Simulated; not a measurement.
Bicrystals of relaxed bulk Ag (Fm-3m, 17.83 Å³/atom, gap on the mesh 0.00 eV): one grain is mirrored in the boundary plane and shifted (fractions of the plane's cell), where said the two species change places in it, close atoms are joined, tilt boundaries are opened by 0.15 Å, then atoms and the cell's height are relaxed. Energies are the mean of the cell's two boundaries over the bulk on a matched mesh; other shifts may lie lower.

Method: DFT PBE, scalar-relativistic, plane waves, PAW.

Cutoff 420 eV, Gaussian smearing of 0.10 eV, energies at zero smearing, symmetry of each start kept, no spin polarisation.

```
                                       start atoms k mesh boundary energy (mJ/m²) excess width (Å) gap on the mesh (eV)
  Σ11 (311), mirror on a plane, shift [0, 0]     22  12×12×2                      170              0.17                     0
Σ11 (311), mirror on a plane, shift [0, 0.5]     20  12×12×2                      173              0.19                     0
```

Small energy differences in metals hang on the k mesh (about 10 mJ/m² or 1 to 2 meV/atom on the mesh of the relaxation).

Cost: 2 runs of about 2.5 core-hours in all, on AMD EPYC 9R45 (Zen 5) (shared hosts).